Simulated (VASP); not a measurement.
Te2Pd (Merenskyite):

```xyz
3
Lattice="4.0365 0.0000 0.0000 -2.0183 3.4957 0.0000 0.0000 0.0000 5.1262" Properties=species:S:1:pos:R:3 pbc="T T T"
Te    0.0000    2.3305    1.2815
Te    2.0183    1.1652    3.8446
Pd    0.0000    0.0000    0.0000
```

* Program: VASP 6.6.1
* Task: relaxation of cell and atoms
* Functional: PBE
* Potentials or basis: VASP PAW PBE potentials, release 64 (Te, Pd)
* Cutoff: 600 eV
* k mesh: 12 × 12 × 7
* Occupations: methfessel-paxton, width 0.1 eV
* Spin: no spin polarisation

At the start: pressure 6.7 GPa; volume 24.11 Å³/atom.

Q: Where does the relaxation end?

A: Over 11 steps the energy falls by 42.0 meV/atom and the volume is 25.23 Å³/atom (+4.6 %); space group P-3m1 (No. 164, to 0.05 Å).

Step by step:
```tsv
step	energy change (eV)	largest force (eV/Å)	pressure (GPa)	volume (Å³)
1	0.0000	0.9497	6.71	72.33
2	0.0207	0.3984	-5.77	83.43
3	-0.1146	0.1978	-0.38	77.27
4	-0.1146	0.2101	-0.27	77.17
5	-0.1146	0.2224	-0.16	77.07
6	-0.1190	0.1812	-0.06	76.79
7	-0.1248	0.0406	0.15	75.92
8	-0.1252	0.0226	-0.34	76.21
9	-0.1253	0.0040	-0.21	76.13
10	-0.1258	0.0032	-0.08	75.88
11	-0.1259	0.0029	0.02	75.68
```

Final structure:
```
Te Pd
1.0
     4.10064    0.00000    0.00000
    -2.05032    3.55125    0.00000
     0.00000    0.00000    5.19704
Te Pd
2 1
Direct
  0.33333 0.66667 0.26299
  0.66667 0.33333 0.73701
  0.00000 0.00000 0.00000
```

Timing: the PBE cell relaxation behind this (3 atoms in its input) took 5 min (wall time) on one MPI rank of Intel Xeon 6975P-C (Granite Rapids). Command: `mpirun -np 1 vasp_std > vasp.out`. The host was shared, so the time is rough.
